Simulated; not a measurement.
input.yaml:

```yaml
crystal:
  lattice:
    - [2.0601207192, 1.1894112518, 3.4098492636]
    - [-2.0601207192, 1.1894112518, 3.4098492636]
    - [0.0, -2.3788225036, 3.4098492636]
  atoms:
    - { symbol: Sb, position: [0.5, 0.5, 0.5] }
    - { symbol: As, position: [0.0, 0.0, 0.0] }
basis:
  ecutwfc: 420
  ecutrho_ratio: 4
kpoints:
  mp_grid: { grid: [10, 10, 10] }
  band_path:
    path:
      - [[0.0, 0.0, 0.0], [0.5, 0.5, 0.5], [0.75221809, 0.24778191, 0.5]]
      - [[0.5, -0.24778191, 0.24778191], [0.5, 0.0, 0.0], [0.0, 0.0, 0.0], [0.37389095, -0.37389095, 0.0]]
      - [[0.62610905, 0.0, 0.37389095], [0.5, 0.0, 0.5], [0.0, 0.0, 0.0]]
    npoints: 14
hamiltonian:
  xc: pbe
scf:
  occupations: { method: gaussian, width: 0.05 }
  n_extra_bands: 9
output:
  forces: true
  stress: true
  eigenvalues: true
  populations: true
  dos: { projected: true, de: 0.02, nscf_kmesh: { grid: [15, 15, 15] } }
  bader: true
  write_density: true
  write_potential: true
  elf: true
  volumetric_format: npy
```

Launched as:
```sh
dft run input.yaml --threads 2 --pin off --max-ram 2662MiB --backend cpu --events-out ev --progress --plain --runs-dir out
```

The chain of runs began from a cell as deposited in COD, expanded in volume. The relaxation kept the space group but changed the cell's proportions, one axis by 5 % at equal volume, so the results may not describe the measured structure. At a tolerance of 0.15 Å the relaxed cell reads as Fm-3m. The database's entry of this formula in the relaxed cell's space group, R-3m, has axes of 4.026 × 4.026 × 10.837 Å and 25.35 Å³/atom (1991), the relaxed one 4.120 × 4.120 × 10.230 Å and 25.07.

Task: What will the run give?

Result: Pressure 0.0 GPa, gap on the mesh zero (metallic) (PBE, scalar-relativistic).

The output:

```
scf.n_extra_bands = 9 over 15 filled bands (N_el = 30.0): the run solves 24 bands
Pseudopotentials: kind: paw
Pseudopotential: Sb, paw, valence charge 15, recommended cutoff 420 eV (normal), Sb.paw
Pseudopotential: As, paw, valence charge 15, recommended cutoff 420 eV (normal), As.paw
Crystal: 2 atoms, lattice volume = 50.132 Å³
Basis set: ecut = 420 eV, 947 PW (Γ), exchange–correlation on 60×60×60 points (8 copies of the dense FFT grid, shifted against one another)
Bands: 24, of which v1, the nominal top of the filled ones, is band 15 counted from 1 (14 counted from 0)
Symmetry: 12 space group operations
Space group: R-3m (ITA 166), of the structure as read, at distance tolerance 3.7e-5 Å
k-points: 116 of 1000
Initial density: superposition of atomic densities (neutral atoms: chi_scale 0, normalization atom), corrected by the library's trained network
Initial wavefunctions: pseudopotential atomic-orbital guess
Functional: x = pbe(κ = 0.804, μ = 0.21951), c = pbe(β = 0.06672)
```

```
SCF iter   1: F=—  HF=-11340.514950 eV  |F-HF|=—  |Δ(HF+E_count)|=         —  Δρ=8.04e-4  dr2=2.83e-4
SCF iter   2: F=—  HF=-11340.514153 eV  |F-HF|=—  |Δ(HF+E_count)|=   7.98e-4  Δρ=4.11e-4  dr2=6.13e-5
SCF iter   3: F=—  HF=-11340.514192 eV  |F-HF|=—  |Δ(HF+E_count)|=   3.98e-5  Δρ=2.56e-4  dr2=2.63e-5
SCF iter   4: F=—  HF=-11340.514228 eV  |F-HF|=—  |Δ(HF+E_count)|=   3.60e-5  Δρ=7.09e-5  dr2=3.21e-6
SCF iter   5: F=—  HF=-11340.514229 eV  |F-HF|=—  |Δ(HF+E_count)|=   7.43e-7  Δρ=3.97e-5  dr2=5.08e-7
SCF iter   6: F=-11340.514229 eV  HF=-11340.514229 eV  |F-HF|=8.48e-9  |Δ(HF+E_count)|=   1.61e-7  Δρ=5.40e-6  dr2=1.87e-8
```

```
SCF 1 converged in 6 iterations: F = -11340.514229 eV  dr2 = 1.87e-8
NSCF: frozen V_eff on 101 k-points
NSCF: frozen V_eff on 344 k-points
SCF converged after 6 iterations
Free energy (F): -11340.514229 eV
E sigma→0 (E₀):  -11340.513397 eV
Entropy (-TS):   -0.001665 eV (-0.833 meV/atom)
Fermi energy:    10.521938 eV
--- Per-component energies (eV) ---
  E_band       = -390.351755
  E_kinetic    = 308.691166
  E_local      = -3189.947739  (includes V_loc(G=0)·N_el)
  E_nonlocal   = -309.020028
  E_hartree    = 1617.853417
  E_xc         = -217.551191
  E_vxc        = -175.305599  (∫ρ·V_xc dr)
  E_paw        = -6409.415313  (= ΣΔE_a)
  E_vpaw       = -260.476553  (= ΣTr[D̂ρ^β])
  E_aug_tail   = 0.000007  (compensation charges beyond the density's cutoff)
  E_ewald      = -3141.122882
  E_smearing   = -0.001665  (= −TS)
--- Forces (eV/Å), atoms counted from 1 ---
  atom   1  Sb     0.00000000     0.00000000     0.00000000
  atom   2  As     0.00000000     0.00000000     0.00000000
--- Stress (GPa, compression-positive) ---
        0.003999       0.000000       0.000000
        0.000000       0.003999       0.000000
        0.000000       0.000000      -0.015100
  P = ⅓ Tr σ = -0.0024 GPa (-0.024 kbar)
--- Band table (eV; the first three rows and the last of 116) ---
  k-point 0: bands = ["-25.1606", "-25.1606", "-25.1580", "-25.1546", "-25.1546", "-18.7797", "-18.7793", "-18.7793", "-18.7775", "-18.7775", "-2.9701", "5.5027", "8.6666", "8.8296", "8.8296", "14.1593", "14.1593", "14.2233", "15.8030", "15.9936", "15.9936", "18.3364", "18.3364", "18.4429"]
  k-point 1: bands = ["-25.1605", "-25.1605", "-25.1580", "-25.1546", "-25.1545", "-18.7794", "-18.7792", "-18.7789", "-18.7777", "-18.7776", "-2.8526", "4.9815", "8.7039", "8.8462", "9.1057", "13.6189", "13.6484", "13.7438", "15.8681", "16.0695", "16.2412", "19.0890", "19.1066", "19.3066"]
  k-point 2: bands = ["-25.1604", "-25.1603", "-25.1578", "-25.1545", "-25.1543", "-18.7798", "-18.7793", "-18.7788", "-18.7769", "-18.7767", "-2.5030", "3.8413", "8.7894", "8.9142", "9.5800", "12.5873", "12.5935", "12.8879", "16.0630", "16.7579", "16.9452", "20.7693", "20.8115", "21.2136"]
  k-point 115: bands = ["-25.1597", "-25.1597", "-25.1577", "-25.1542", "-25.1542", "-18.7822", "-18.7822", "-18.7780", "-18.7730", "-18.7730", "-0.6388", "0.4754", "9.6308", "9.6308", "10.3736", "10.3736", "10.4244", "11.2490", "19.4849", "20.3704", "20.8147", "20.8147", "21.4100", "21.4100"]
--- Löwdin populations: 2 sites ---
  site symbol       q [e]
     0     Sb     14.6353
     1     As     15.2920
--- Bader charges: 2 sites ---
  site symbol  charge [e]  shift [e]
     0     Sb      0.4346     0.0000
     1     As     -0.4346     0.0000
  estimated error of the sums over rays = 2.9e-4 e
```

It ran for 13 s on 2 threads of Arm Neoverse V2 (shared host), peak memory 0.49 GiB.

Absolute energies hang on the potentials; compare differences alone.

Spin–orbit coupling, which matters for such heavy elements, is left out.
